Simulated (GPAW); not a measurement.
Wanted: an ASE script for a GPAW 26.7.0 run.

- Task: single point
- Functional: PBE
- Potentials or basis: GPAW PAW data sets (gpaw-data 1.2.1)
- Cutoff: 800 eV
- Basis: pw
- k mesh: 11 × 11 × 11
- Occupations: fermi-dirac, width 0.05 eV
- Spin: collinear spin, ferromagnetic start
- Starting moments: [3.0, 0.0] μB
- Maxiter: 150

The structure of CrN lies in POSCAR:

```
CrN
1.0
    1.5045756221      0.8686671404      2.2801290340
   -1.5045756221      0.8686671404      2.2801290340
    0.0000000000     -1.7373342808      2.2801290340
Cr N
1 1
Direct
    0.0113410000      0.0004390000     -0.0125120000
    0.4870630000      0.5224700000      0.4851020000
```

The cell is a database's computed one.

The cell isn't the ideal one: atoms moved at random, drawn with an rms of 0.05 Å.

These files were run (other wordings do the same):

run.py

```python
from ase.dft.bandgap import bandgap
from ase.io import read, write
from ase.units import GPa
from gpaw import GPAW, PW

atoms = read('POSCAR')
atoms.set_initial_magnetic_moments([3.0, 0.0])

calc = GPAW(mode=PW(800),
            xc='PBE',
            kpts={'size': (11, 11, 11), 'gamma': True},
            occupations={'name': 'fermi-dirac', 'width': 0.05},
            nbands=15,
            convergence={'density': 1e-05, 'energy': 1e-05},
            maxiter=150,
            txt='gpaw.txt')
atoms.calc = calc
energy = atoms.get_potential_energy()
forces = atoms.get_forces()
stress = atoms.get_stress()
calc.write('gs.gpw')
write('result.traj', atoms)
print(f'Energy: {energy:.6f} eV')
print('Forces (eV/A):')
print(forces.round(4))
print('Stress (GPa):', (stress / GPa).round(3))
print('Moments:', calc.get_magnetic_moments().round(3))
print('Fermi level:', round(calc.get_fermi_level(), 4), 'eV')
print(f'Gap: {bandgap(calc)[0]:.4f} eV, direct: {bandgap(calc, direct=True)[0]:.4f} eV')
```

Potentials or basis: GPAW PAW data sets (gpaw-data 1.2.1), pw.

Launch:

```bash
$ OMP_NUM_THREADS=1 python run.py
```

It gave:

| Item | Value |
| --- | --- |
| Pressure | 0.9 GPa |
| Largest force | 0.140 eV/Å |
| Band gap on the k mesh | none (metal or under the smearing width) |
| Net moment | 2.44 μB per cell |
| Site moments | Cr +2.32; N -0.02 μB |

Caveat: a cell with one magnetic atom can't hold antiferromagnetic order, which such compounds often take.

Wall time 5.2 min on 1 thread of Arm Neoverse V2, with other jobs on the host, peak memory 0.6 GiB.
